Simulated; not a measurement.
# CaC2: the cell at several levels of theory

The task here is to estimate one member of a computed series from the others.

The runs shown are made with an electronic-structure code. PAW datasets, plane waves, zero pressure. Spin-unpolarised throughout; all numbers are computed.

**The cell**

The symmetry is Immm (No. 71, orthorhombic); conventional cell a = 3.790 Å, b = 4.887 Å, c = 5.360 Å, 16.54 Å³ an atom. Near Ca stand 8 C at 2.62–2.75 Å; near C stand 1 C at 1.26 Å.

The structure in full:

```cif
data_structure
_symmetry_space_group_name_H-M 'P 1'
_symmetry_Int_Tables_number 1
_cell_length_a 4.0918
_cell_length_b 4.0918
_cell_length_c 4.0918
_cell_angle_alpha 124.827
_cell_angle_beta 106.674
_cell_angle_gamma 98.162
_cell_volume 49.63
loop_
_atom_site_label
_atom_site_type_symbol
_atom_site_fract_x
_atom_site_fract_y
_atom_site_fract_z
_atom_site_occupancy
Ca1 Ca 0.00000 0.00000 0.00000 1
C1 C 0.37124 0.50000 0.87124 1
C2 C 0.62876 0.50000 0.12876 1
```

The first run:

Input file input.yaml:

```yaml
crystal:
  lattice:
    - [-1.894876555, 2.44326123, 2.68013118]
    - [1.894876555, -2.44326123, 2.68013118]
    - [1.894876555, 2.44326123, -2.68013118]
  atoms:
    - { symbol: Ca, position: [0.0, 0.0, 0.0] }
    - { symbol: C, position: [0.37123907, 0.5, 0.87123907] }
    - { symbol: C, position: [0.62876093, 0.5, 0.12876093] }
kpoints:
  mp_grid: { grid: [8, 8, 8] }
hamiltonian:
  xc: pbe
scf:
  occupations: { method: fermi_dirac, width: 0.02 }
relax:
  f_tol: 0.005
  cell: {}
```

On the command line:

```console
dft run input.yaml --threads 2 --pin off --max-ram 2211MiB --backend cpu --events-out ev --progress --plain --runs-dir out
```

Steps of the session up to this table: PBE: cell and atoms; Relaxing with r2SCAN; PBEsol: cell and atoms; Relaxation with LDA; Relaxing with HSE06.

One of the session's tables, all rows but one given; the rest of the session is left out.

| level | a (Å) | b (Å) | c (Å) | volume (Å³/atom) |
| --- | --- | --- | --- | --- |
| PBE | 3.787 | 4.887 | 5.356 | 16.521 |
| r2SCAN | ? | ? | ? | ? |
| PBEsol | 3.733 | 4.844 | 5.261 | 15.857 |
| LDA | 3.680 | 4.796 | 5.179 | 15.238 |
| HSE06 | 3.785 | 4.867 | 5.344 | 16.407 |

**Question.** Estimate the row for r2SCAN.

As computed: a (Å): 3.779; b (Å): 4.871; c (Å): 5.330; volume (Å³/atom): 16.349. In the column «a (Å)» it lies between PBEsol (3.733) and HSE06 (3.785).

In words: From the start to the first minimum the volume moved by -0.1 %. The volume runs from LDA (least) to PBE (most), a spread of 8.4 %, or 2.7 % in length if all axes shared it alike. The meshes differ: PBE 8×8×8, r2SCAN 8×8×8, PBEsol 8×8×8, LDA 8×8×8, HSE06 6×6×6.

Wall times with 3 atoms in the input: PBE relaxation, 6.2 s; PBEsol relaxation, 11 s; LDA relaxation, 14 s; r2SCAN relaxation, 14 s; HSE06 relaxation, 89 s. They ran on 2 threads of Arm Neoverse V2. This isn't a like-for-like benchmark. The hosts were shared, so the times are rough. The program was a development build.
